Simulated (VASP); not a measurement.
Set up this calculation in VASP 6.6.1, as the native input.

- Task: single point
- Functional: PBE
- Potentials or basis: VASP PAW PBE potentials, release 64 (Ta_pv, Se)
- Cutoff: 520 eV
- k mesh: 9 × 9 × 4
- Occupations: gaussian, width 0.016 eV
- Spin: no spin polarisation
- Further INCAR settings: ALGO = Fast; EDIFF = 1e-07

The structure of TaSe2 lies in POSCAR:

```
TaSe2
1.0
    3.5098476785      0.0000000000      0.0000000000
   -1.7549238393      3.0396172530      0.0000000000
    0.0000000000      0.0000000000      6.5995988500
Ta Se
1 2
Direct
    0.0000000000      0.0000000000      0.0000000000
    0.3333333333      0.6666666667      0.2466072700
    0.6666666667      0.3333333333      0.7533927300
```

The cell is a database's computed one.

The input as run:

INCAR

```
SYSTEM = TaSe2
ALGO = Fast
EDIFF = 1E-7
ENCUT = 520
GGA = PE
ISIF = 2
ISMEAR = 0
LASPH = .TRUE.
LCHARG = .FALSE.
LREAL = .FALSE.
LWAVE = .FALSE.
NELM = 100
PREC = Accurate
SIGMA = 0.016
```

KPOINTS

```
k-points
0
G
  9 9 4
  0 0 0
```

Potentials or basis: VASP PAW PBE potentials, release 64 (Ta_pv, Se).

Run with:

```bash
$ cat potpaw_PBE.64/Ta_pv/POTCAR potpaw_PBE.64/Se/POTCAR > POTCAR
$ mpirun -np 1 vasp_std > vasp.out
```

Results of the run:

The pressure is 1.4 GPa, the largest force is 0.340 eV/Å and the band gap on the k mesh is none (metal or under the smearing width).

Caveat: this functional lacks dispersion, which binds the layers, so the pressure and a relaxed spacing across them are unreliable.

It took 37 s on 1 thread of AMD EPYC 9R45 96-Core Processor (Zen 5), on a shared host, peak memory 0.18 GiB.
